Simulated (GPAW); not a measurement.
TiSi2:

```xyz
6
Lattice="0.0000 4.1175 4.2629 2.3895 0.0000 4.2629 2.3895 4.1175 0.0000" Properties=species:S:1:pos:R:3 pbc="T T T"
Ti    3.5843    6.1763    6.3943
Ti    2.3895    4.1175    4.2629
Si    1.1948    3.3975    2.1314
Si    1.1948    0.7200    2.1314
Si    2.3895    1.3387    4.2629
Si    2.3895    6.8963    4.2629
```

The cell is a database's computed one.

```yaml
Program: GPAW 26.7.0
Task: relaxation of cell and atoms
Functional: revPBE
Potentials_or_basis: the program's PAW data sets (release 1.2.1) made for this functional
Cutoff: 600 eV
Basis: pw
k_mesh: 5 × 5 × 5
Occupations: fermi-dirac, width 0.05 eV
Spin: no spin polarisation
```

At the start: pressure 4.4 GPa; volume 13.98 Å³/atom.

**Question.** Where does the relaxation end?

**Answer.** Over 8 steps the energy falls by 7.1 meV/atom and the volume is 14.39 Å³/atom (+2.9 %); space group Fddd (No. 70, to 0.05 Å).

The path:
```csv
step,energy change (eV),largest force (eV/Å),pressure (GPa),volume (Å³)
1,0.0000,0.0457,4.39,83.88
2,-0.0072,0.0438,3.94,84.11
3,-0.0415,0.0278,0.12,86.23
4,-0.0418,0.0250,-0.02,86.32
5,-0.0420,0.0203,-0.10,86.37
6,-0.0424,0.0084,-0.16,86.41
7,-0.0425,0.0014,-0.11,86.39
8,-0.0425,0.0045,-0.03,86.35
```

Final structure:
```
CELL_PARAMETERS angstrom
0.00000 4.14838 4.32218
2.40788 0.00000 4.32218
2.40788 4.14838 0.00000
ATOMIC_POSITIONS crystal
Ti 0.75000 0.75000 0.75000
Ti 0.50000 0.50000 0.50000
Si 0.41099 0.08901 0.41099
Si 0.08901 0.41099 0.08901
Si 0.16099 0.83901 0.16099
Si 0.83901 0.16099 0.83901
```

Caveat: the real-space grid changes only in steps as the cell moves.

The revPBE cell relaxation behind this (6 atoms in its input) needed 13 min on one thread of Arm Neoverse V1. The host was shared, so the time is rough.
